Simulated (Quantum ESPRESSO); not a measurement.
**LiMnO2 in Quantum ESPRESSO: tuning k pools**

Input of the first run (k pools 1); the others differ in this setting and in those tied to it:

Contents of pw.in:

```
&CONTROL
  calculation = 'scf'
  prefix = 'pwscf'
  outdir = './tmp'
  pseudo_dir = './pseudo'
  tprnfor = .true.
  tstress = .true.
  disk_io = 'nowf'
/
&SYSTEM
  ibrav = 0
  nat = 4
  ntyp = 3
  ecutwfc = 45
  ecutrho = 360
  nbnd = 25
  occupations = 'smearing'
  smearing = 'gaussian'
  degauss = 0.00367493
  nspin = 2
  starting_magnetization(1) = 0.2667
  starting_magnetization(2) = 0
  starting_magnetization(3) = 0
/
&ELECTRONS
  conv_thr = 8d-10
  electron_maxstep = 80
  mixing_beta = 0.3
/
ATOMIC_SPECIES
Mn    54.9380 mn_pbe_v1.5.uspp.F.UPF
O     15.9990 o_pbe_v1.2.uspp.F.UPF
Li     6.9400 li_pbe_v1.4.uspp.F.UPF
CELL_PARAMETERS angstrom
   1.5111172702    0.8724439627    4.8833847127
  -1.5111172702    0.8724439627    4.8833847127
   0.0000000000   -1.7448879254    4.8833847127
ATOMIC_POSITIONS crystal
Mn     0.0000000000    0.0000000000    0.0000000000
O      0.7424200000    0.7424200000    0.7424200000
O      0.2575800000    0.2575800000    0.2575800000
Li     0.5000000000    0.5000000000    0.5000000000
K_POINTS automatic
10 10 10 0 0 0
```

Potentials or basis: GBRV 1.5 PBE.

Run with:

```sh
$ OMP_NUM_THREADS=1 mpirun -n 16 pw.x -nk 1 -in pw.in > pw.out
```

The cell comes from a database or a generator and needn't be the stable form of this composition.

Hardware: 16 MPI ranks on Arm Neoverse N1.

```
k pools  energy less the last converged row (meV/atom)  SCF cycles  wall time (s)
      1                                           0.00          13             68
      2                                           0.00          13             59
      4                                           0.00          13             56
      8                                           0.00          13             55
     16                                           0.00          13             58
```

Fastest here: 8 (55 s), level within noise with 2, 4, 16; slowest of those that converged: 1 (68 s). These are single runs, one after another on one machine, so differences under about a fifth mean little.

Caveat: a cell with one magnetic atom can't hold antiferromagnetic order, which such compounds often take.

Quantum ESPRESSO was version 7.5.
